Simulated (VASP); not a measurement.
TiH2 under changes of volume

One of the cells (7.396 Å³/atom); the others are scaled copies at fixed shape and fractional positions:

```
Ti H
1.0
    -1.60707    1.60707    2.14763
     1.60707   -1.60707    2.14763
     1.60707    1.60707   -2.14763
Ti H
1 2
Direct
  0.00000 0.00000 0.00000
  0.25000 0.75000 0.50000
  0.75000 0.25000 0.50000
```

* Program: VASP 6.6.1
* Functional: PBE
* Potentials or basis: VASP PAW PBE potentials, release 64 (Ti_sv, H)
* Cutoff: 520 eV
* k mesh: 12 × 12 × 12
* Occupations: fermi-dirac, width 0.05 eV
* Spin: no spin polarisation

```tsv
volume (Å³/atom)	energy over the lowest point (meV/atom)	pressure (GPa)
6.815	?	?
6.961	3.23	5.0
7.106	0.00	1.9
7.396	1.50	-3.6
7.541	5.74	-6.0
7.686	12.02	-8.1
```

Q: What does the run at 6.815 Å³/atom give?

A: Energy over the lowest point 9.50 meV/atom; pressure 8.5 GPa.

Worked out: A Birch-Murnaghan fit of order 3 (a polynomial in V^(-2/3)) to the other rows has its minimum at 7.21 Å³/atom with B0 = V·E''(V) = 140 GPa and B' = 3.9 at fixed shape and positions, which overstates the stiffness. It gives 9.54 meV/atom at 6.815 Å³/atom, against the run's 9.50, and -dE/dV = 8.7 GPa, against 8.5.

Energies are extrapolated to zero smearing.

Cost: 6 timed runs behind this (PBE equation of state; inputs of 3 atoms) took 23 to 27 s of wall time each (median 25 s), on one MPI rank of Intel Xeon Platinum 8488C (Sapphire Rapids). Launch command: `mpirun -np 1 vasp_std > vasp.out`. The hosts were shared, so the times are rough.
